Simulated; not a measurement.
SiO2 (Cristobalite):

```
CELL_PARAMETERS angstrom
4.98200 0.00000 0.00000
0.00000 4.98200 0.00000
0.00000 0.00000 6.96300
ATOMIC_POSITIONS crystal
Si 0.79897 0.20103 0.75000
Si 0.70103 0.70103 0.50000
Si 0.20103 0.79897 0.25000
Si 0.29897 0.29897 0.00000
O 0.10347 0.23989 0.82187
O 0.26011 0.60347 0.07187
O 0.89653 0.76011 0.32187
O 0.73989 0.39653 0.57187
O 0.60347 0.26011 0.92813
O 0.76011 0.89653 0.67813
O 0.39653 0.73989 0.42813
O 0.23989 0.10347 0.17813
```

* Program: an electronic-structure code
* Task: relaxation of cell and atoms
* Functional: BLYP
* Dispersion: D3(BJ)
* Potentials or basis: built-in PAW
* Cutoff: 420 eV (not typed: the program's choice for these potentials)
* k mesh: 6 × 6 × 4
* Occupations: fermi-dirac, width 0.05 eV
* Spin: no spin polarisation

At the start: volume 14.40 Å³/atom.

Q: How do energy, volume and symmetry change on relaxing?

A: It ends after 12 steps and the volume is 13.33 Å³/atom (-7.5 %); space group P4_12_12 (No. 92, to 0.05 Å).

The path:
| step | energy change (eV) | largest force (eV/Å) | volume (Å³) |
| --- | --- | --- | --- |
| 1 | 0.0000 | 0.4168 | 172.82 |
| 2 | -0.0484 | 0.3061 | 173.95 |
| 3 | -0.0919 | 0.1087 | 174.25 |
| 4 | -0.1241 | 0.0909 | 171.73 |
| 5 | -0.1943 | 0.0051 | 163.92 |
| 6 | -0.1997 | 0.0127 | 162.81 |
| 7 | -0.2004 | 0.0011 | 162.65 |
| 8 | -0.1694 | 0.0013 | 162.65 |
| 9 | -0.1815 | 0.0010 | 160.43 |
| 10 | -0.1731 | 0.0010 | 160.43 |
| 11 | -0.1754 | 0.0004 | 159.93 |
| 12 | -0.1729 | 0.0004 | 159.93 |

Final structure:
```cif
data_structure
_symmetry_space_group_name_H-M 'P 1'
_symmetry_Int_Tables_number 1
_cell_length_a 4.8899
_cell_length_b 4.8899
_cell_length_c 6.6885
_cell_angle_alpha 90.000
_cell_angle_beta 90.000
_cell_angle_gamma 90.000
_cell_volume 159.93
loop_
_atom_site_label
_atom_site_type_symbol
_atom_site_fract_x
_atom_site_fract_y
_atom_site_fract_z
_atom_site_occupancy
Si1 Si 0.81665 0.18335 0.75000 1
Si2 Si 0.68335 0.68335 0.50000 1
Si3 Si 0.18335 0.81665 0.25000 1
Si4 Si 0.31665 0.31665 0.00000 1
O1 O 0.13665 0.23216 0.80476 1
O2 O 0.26784 0.63665 0.05476 1
O3 O 0.86335 0.76784 0.30476 1
O4 O 0.73216 0.36335 0.55476 1
O5 O 0.63665 0.26784 0.94524 1
O6 O 0.76784 0.86335 0.69524 1
O7 O 0.36335 0.73216 0.44524 1
O8 O 0.23216 0.13665 0.19524 1
```

Caveat: the plane-wave basis is chosen anew once the cell has moved, so the energies of steps on either side of that aren't comparable; the pressure holds a Pulay correction of +0.7 GPa for the finite cutoff; the PAW data sets come from PBE, with cores solved anew for the run's functional, which leaves a small shift of forces and pressure.

The BLYP+D3(BJ) cell relaxation behind this (12 atoms in its input) took 20 s of wall time on 4 threads of AMD EPYC 9R45 (Zen 5), with a peak memory of 0.66 GiB. Command: `dft run input.yaml --threads 4 --pin off --max-ram 11264MiB --backend cpu --events-out ev --progress --plain --runs-dir out`. The host was shared, so the time is rough. The program was a development build.
